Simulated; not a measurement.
## SrAlGeH: what symmetry allows forces and stress to be

```
Sr Al Ge H
1.0
     4.26579    0.00000    0.00000
    -2.13290    3.69428    0.00000
     0.00000    0.00000    4.96727
Sr Al Ge H
1 1 1 1
Cartesian
  0.0000 2.4629 0.0229
  0.0000 0.0000 2.6503
  2.1329 1.2314 2.7881
  0.0000 0.0000 0.5228
```

Theory: DFT PBE, scalar-relativistic, plane waves, PAW.

Cutoff 420 eV; k points 9×9×8 on the computed 4-atom cell (Γ-centred); Gaussian smearing, width 0.05 eV; no spin polarisation.

This distorted cell has space group P3m1, with 6 operations.

Problem. Without a calculation: in which directions can each atom feel a force?

Solution. A force must be left unchanged by every operation that keeps its atom in place, so it lies in the space that those operations leave fixed. Atoms that the group maps onto each other feel forces of one size.
```tsv
atom	site symmetry	operations at the site	equivalent to atom	allowed force (Cartesian)
Sr1	3m.	6	1	along (0.00, 0.00, 1.00)
Al2	3m.	6	2	along (0.00, 0.00, 1.00)
Ge3	3m.	6	3	along (0.00, 0.00, 1.00)
H4	3m.	6	4	along (0.00, 0.00, 1.00)
```

That leaves 4 independent force components of 12, tied by 1 condition that the forces sum to zero, so 3 remain. A relaxation in this cell that keeps the symmetry moves the atoms in these directions alone.

Problem. And the stress tensor?

Solution. It must be invariant under the point group, which leaves 2 independent components: yz, xz, xy vanish; xx = yy.

Problem. Do the computed values obey this?

Solution. Yes. Forces (eV/Å):
```
Sr1  0.000  0.000  0.849
Al2  0.000  0.000 -1.143
Ge3  0.000  0.000 -0.012
H4   0.000  0.000  0.306
```

Stress (GPa, compression positive, xx yy zz yz xz xy): 0.98 0.98 -1.95 0.00 0.00 0.00. The program imposes the same operations on density, forces and stress, so this confirms the analysis and is no independent test of the calculation.

The PBE single point behind this (4 atoms in its input) took 14 s of wall time on one thread (processor not recorded). The program was a development build.
